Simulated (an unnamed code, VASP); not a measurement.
# One calculation of Fe3Ge, two programs

Contents of INCAR:

```
PREC = Accurate
ENCUT = 520
EDIFF = 1E-6
ISMEAR = -1
SIGMA = 0.05
LREAL = F
LASPH = T
NELM = 150
ALGO = Normal
ISIF = 2
LWAVE = F
LCHARG = F
ISPIN = 2
MAGMOM = 0 3 3 3
LORBIT = 11
LMAXMIX = 4
GGA = PS
NBANDS = 31
```

KPOINTS

```
Automatic mesh
0
Gamma
  8 8 8
```

File POSCAR:

```
Fe3Ge
1.0
    0.0000000000      2.8367214032      2.8367214032
    2.8367214032      0.0000000000      2.8367214032
    2.8367214032      2.8367214032      0.0000000000
Ge Fe
1 3
Direct
    0.0000000000      0.0000000000      0.0000000000
    0.7500000000      0.7500000000      0.7500000000
    0.2500000000      0.2500000000      0.2500000000
    0.5000000000      0.5000000000      0.5000000000
```

Contents of input.yaml:

```yaml
crystal:
  lattice:
    - [0.0, 2.8367214032, 2.8367214032]
    - [2.8367214032, 0.0, 2.8367214032]
    - [2.8367214032, 2.8367214032, 0.0]
  atoms:
    - { symbol: Ge, position: [0.0, 0.0, 0.0] }
    - { symbol: Fe, position: [0.75, 0.75, 0.75], spin: 3.0 }
    - { symbol: Fe, position: [0.25, 0.25, 0.25], spin: 3.0 }
    - { symbol: Fe, position: [0.5, 0.5, 0.5], spin: 3.0 }
kpoints:
  mp_grid: { grid: [8, 8, 8] }
scf:
  occupations: { method: fermi_dirac, width: 0.05 }
hamiltonian:
  xc: pbesol
  pseudopotentials: { kind: all_electron, lapw: { basis_error: 0.001 } }
magnetization:
  spin_polarized: true
output:
  forces: true
  stress: true
  eigenvalues: true
```

Change from the starting cell: volume scaled by 0.96.

Alike in both runs: task single point; functional PBEsol; k mesh 8 × 8 × 8; occupations fermi-dirac, width 0.05 eV; collinear spin.

|  | VASP | unnamed code |
| --- | --- | --- |
| version | VASP 6.6.1 | unnamed code |
| potentials or method | VASP PAW PBE potentials, release 64 (Ge_d, Fe) | all-electron LAPW, scalar-relativistic |
| plane-wave cutoff (eV) | 520 | see its input |

|  | VASP | unnamed code | unnamed code less VASP |
| --- | --- | --- | --- |
| gap on the k mesh at the Fermi level (eV) | none | none | - |
| pressure (GPa) | -4.6 | -5.0 | -0.34 |
| net moment per atom (μB) | 1.28 | 1.28 | -0.003 |
| size of the moment on the site where the two differ most (μB) | 2.53 | 2.57 | +0.041 |

Site moments also hang on the region over which each program counts them. A gap of «none» marks a metal or a gap that the smearing closes. The unnamed code ran all-electron here, so the differences hold the error of VASP's frozen core and of both bases.

Caveats: the PAW data sets were made with another functional, which shifts forces and pressure a little (VASP).

Run times:

|  | VASP | unnamed code |
| --- | --- | --- |
| wall time | not given | 20 s |
| run on | 1 core | 4 threads |
| processor | AMD EPYC 9R45 (Zen 5) | Arm Neoverse V1 |
| launch command | `mpirun -np 1 vasp_std > vasp.out` | `dft run input.yaml --threads 4 --pin off --max-ram 12288MiB --backend cpu --events-out ev --progress --plain --runs-dir out` |

Each time is that of a single run on a host shared with other jobs, which can slow it. A time includes anything else that the run computed. The unnamed code was a development build. These times show the scale of the cost.
